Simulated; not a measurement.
# CuF2: relaxing cell and atoms at 20 GPa

Aim: in CuF2, a database structure at a slightly changed volume, relax cell and atoms at 20 GPa, then read levels, charges and fields where it ends.

All numbers below are computed with an electronic-structure code (DFT, r2SCAN, collinear spin, plane waves, PAW).

### Step 1. The cell

The structure is monoclinic, space group P2_1/c (No. 14). The conventional cell has a = 3.341 Å, b = 4.569 Å, c = 5.377 Å, α = 90.00°, β = 121.44°, γ = 90.00°. Cu (site symmetry -1) has 4 F at 1.92 to 1.94 Å as nearest neighbours. Around F (site symmetry 1) lie 2 Cu at 1.92 to 1.94 Å.

The coordinates stand in the input below.

The first density is read from a saved solution for the starting cell.

### Step 2. Relaxing

File input.yaml:

```yaml
crystal:
  lattice:
    - [4.61901872, 0.0, 0.0]
    - [0.0, 9.13740523, 0.0]
    - [-0.38805795, 0.0, 3.31837752]
  atoms:
    - { symbol: Cu, position: [0.0, 0.0, 0.0] }
    - { symbol: Cu, position: [0.0, 0.5, 0.0] }
    - { symbol: Cu, position: [0.5, 0.25, 0.5] }
    - { symbol: Cu, position: [0.5, 0.75, 0.5] }
    - { symbol: F, position: [0.3, 0.15, 0.044] }
    - { symbol: F, position: [0.3, 0.65, 0.044] }
    - { symbol: F, position: [0.2, 0.4, 0.456] }
    - { symbol: F, position: [0.2, 0.9, 0.456] }
    - { symbol: F, position: [0.7, 0.35, 0.956] }
    - { symbol: F, position: [0.7, 0.85, 0.956] }
    - { symbol: F, position: [0.8, 0.1, 0.544] }
    - { symbol: F, position: [0.8, 0.6, 0.544] }
  symmetry: { detect: false, time_reversal: true }
kpoints:
  mp_grid: { grid: [4, 2, 5], shift: [0, 0, 0] }
magnetization:
  spin_polarized: true
scf:
  occupations: { method: fermi_dirac }
  lower_state_search: "off"
hamiltonian:
  pseudopotentials: { kind: paw }
  xc: r2scan
basis:
  ecutwfc: 500
  fft_grid_basis: typed
relax:
  max_steps: 40
  cell: { p_target: 20.0 }
output:
  forces: true
  stress: true
  eigenvalues: true
  bader: true
  populations: true
  elf: true
  write_potential: true
  volumetric_format: npy
  dos:
    e_range: [-12, 8]
    de: 0.05
    projected: { site_lists: { Cu: [Cu], F: [F] } }
  write_density: true
checkpoint:
  read: saved_state
```

On the command line:

```
> dft run input.yaml --threads 2 --pin off --max-ram 4096MiB --backend cpu --events-out ev --progress --plain --runs-dir out
```

Before running it: what results should come out? Wanted: moves; largest move; cell; volume; pressure at the end; gap; least direct gap; Bader charges; net moment.

The runs gave:

| quantity | value |
| --- | --- |
| moves | 12 |
| largest move | 0.31 Å (F) |
| space group (0.01 Å), before / after | P2_1/c / P2_1/c |
| cell | a = 4.422 Å, b = 8.361 Å, c = 3.175 Å, α = 90.00°, β = 98.05°, γ = 90.00° |
| volume | 9.69 Å³/atom (-17.0 %) |
| pressure at the end | 20.03 GPa |
| gap (mesh) | 1.05 eV, indirect |
| least direct gap | 1.23 eV |
| Bader charges | Cu +1.43, F -0.71 e |
| net moment | 0.00 μB per cell |
| largest moment | 0.75 μB on Cu (Bader basin) |

What this shows: The volume shrank by 17.0 %, and the largest move of an atom is 0.31 Å apart from the change of the cell. There is a gap of 1.05 eV, with the least direct gap at 1.23 eV; within 0.7 eV of the edges the states project mainly on Cu d (75 %) and F p (22 %) below and Cu d (74 %) and F p (23 %) above. Gaps from semilocal functionals tend to lie below the measured ones. Cu loses most charge (+1.43 e on average) and F gains most (-0.71 e). The moments, up to 0.75 μB on Cu, are compensated: the net moment is 0.00 μB per cell against 3.68 μB of absolute spin density.

Keep in mind: the program displaced the start to leave a saddle point; one start, so the state may not be the lowest.

Time and hardware: the run behind this (12 atoms in its input) took 14 min of wall time on 2 threads of Intel Xeon 6975P-C (Granite Rapids), with a peak memory of 1.2 GiB. The host was shared, so the time is rough. The program was a development build.
